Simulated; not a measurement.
## Settings and field gradients in Cu2O with Be replacing Cu

Cell: a supercell of Cu2O (cuprite type, Pn-3m) built from a structure deposited in the COD (the entry's cell lengths or inner coordinates differ somewhat from later room-temperature determinations), with all atoms left at the host's positions.

```yaml
crystal:
  lattice:
    - [-4.26000, 4.26000, 4.26000]
    - [4.26000, -4.26000, 4.26000]
    - [4.26000, 4.26000, -4.26000]
  atoms:
    - { symbol: Be, position: [0.25000, 0.25000, 0.25000] }
    - { symbol: Cu, position: [0.75000, 0.75000, 0.25000] }
    - { symbol: Cu, position: [0.75000, 0.25000, 0.75000] }
    - { symbol: Cu, position: [0.25000, 0.75000, 0.75000] }
    - { symbol: Cu, position: [0.75000, 0.50000, 0.50000] }
    - { symbol: Cu, position: [0.25000, 0.00000, 0.50000] }
    - { symbol: Cu, position: [0.25000, 0.50000, 0.00000] }
    - { symbol: Cu, position: [0.75000, 0.00000, 0.00000] }
    - { symbol: Cu, position: [0.50000, 0.50000, 0.75000] }
    - { symbol: Cu, position: [0.00000, 0.00000, 0.75000] }
    - { symbol: Cu, position: [0.00000, 0.50000, 0.25000] }
    - { symbol: Cu, position: [0.50000, 0.00000, 0.25000] }
    - { symbol: Cu, position: [0.50000, 0.75000, 0.50000] }
    - { symbol: Cu, position: [0.00000, 0.25000, 0.50000] }
    - { symbol: Cu, position: [0.00000, 0.75000, 0.00000] }
    - { symbol: Cu, position: [0.50000, 0.25000, 0.00000] }
    - { symbol: O, position: [0.00000, 0.00000, 0.00000] }
    - { symbol: O, position: [0.50000, 0.50000, 0.00000] }
    - { symbol: O, position: [0.50000, 0.00000, 0.50000] }
    - { symbol: O, position: [0.00000, 0.50000, 0.50000] }
    - { symbol: O, position: [0.50000, 0.50000, 0.50000] }
    - { symbol: O, position: [0.00000, 0.00000, 0.50000] }
    - { symbol: O, position: [0.00000, 0.50000, 0.00000] }
    - { symbol: O, position: [0.50000, 0.00000, 0.00000] }
```

Atoms are numbered from 1 in the order listed; like atoms form one site, named after its first atom.

Reference run. Computed with an electronic-structure code: DFT, PBE, plane waves and PAW, scalar-relativistic, 420 eV cutoff, Γ-centred 3×3×3 k-points, Fermi–Dirac smearing 0.01 eV, cell charge +1.

It gives V_zz (10²¹ V/m²) Be -0.97 (η 0.00), Cu2 -5.19 (η 0.01), O18 0.75 (η 0.18), among others. Each of these runs changes the input as listed (caps on SCF iterations aside):

A. kpoints.mp_grid.grid: [3, 3, 3] → [1, 1, 1]
B. scf.occupations.width: 0.01 → not typed; scf.occupations.method: fermi_dirac → tetrahedron_uncorrected; basis.ecutwfc: not typed → 44.1 Ry

Task: How does each run end, and how far do the gradients move?

Result: 

```csv
run,Be V_zz (η),Cu2 V_zz (η),O18 V_zz (η),"largest change of a gradient tensor, all atoms",note
A,-1.17 (0.00),-9.17 (0.20),0.55 (0.20),3.98,converged; mesh coarser than the reference's
B,-0.96 (0.00),-5.15 (0.01),0.75 (0.18),0.05,converged
```

Run A moves them most, on Cu2 (V_zz from -5.19 to -9.17); against its own size the tensor moves most on O17 among sites above 0.3 (by 0.59, V_zz from 0.61 to 1.20). Run A holds the Γ point alone as its k-mesh, so its numbers aren't properties of the crystal.

Run B changes scf.occupations, basis.ecutwfc together, so the table can't tell their shares apart.

On the reference run: The defect repeats with the cell of 24 atoms, so it feels its images: sites between two images don't show the values beside a lone defect, and zeros or small values of η there can come from the images' arrangement. Cu carries a gradient in the pure host already, so the values there aren't the defect's effect alone. A uniform background compensates the cell's charge. Semilocal functionals underestimate gradients at Cu(I) with two or three neighbours, in Cu₂O by a fifth to nearly a half. With a gap of 0.4 eV on this mesh, small gradients can still move by 0.1 × 10²¹ V/m² or more as the k-mesh gets denser. The neighbours have not yet relaxed around the defect (largest force 3.0 eV/Å), so a real crystal will differ.

Run times: 3 timed runs behind this (inputs of 24 atoms) took 14 to 72 s of wall time each, on one thread of Arm Neoverse V1. Launch command: `dft run input.yaml --threads 1 --pin off --max-ram 3072MiB --backend cpu --events-out ev --progress --plain --runs-dir out`. The machines were shared with other jobs. The program was a development build.
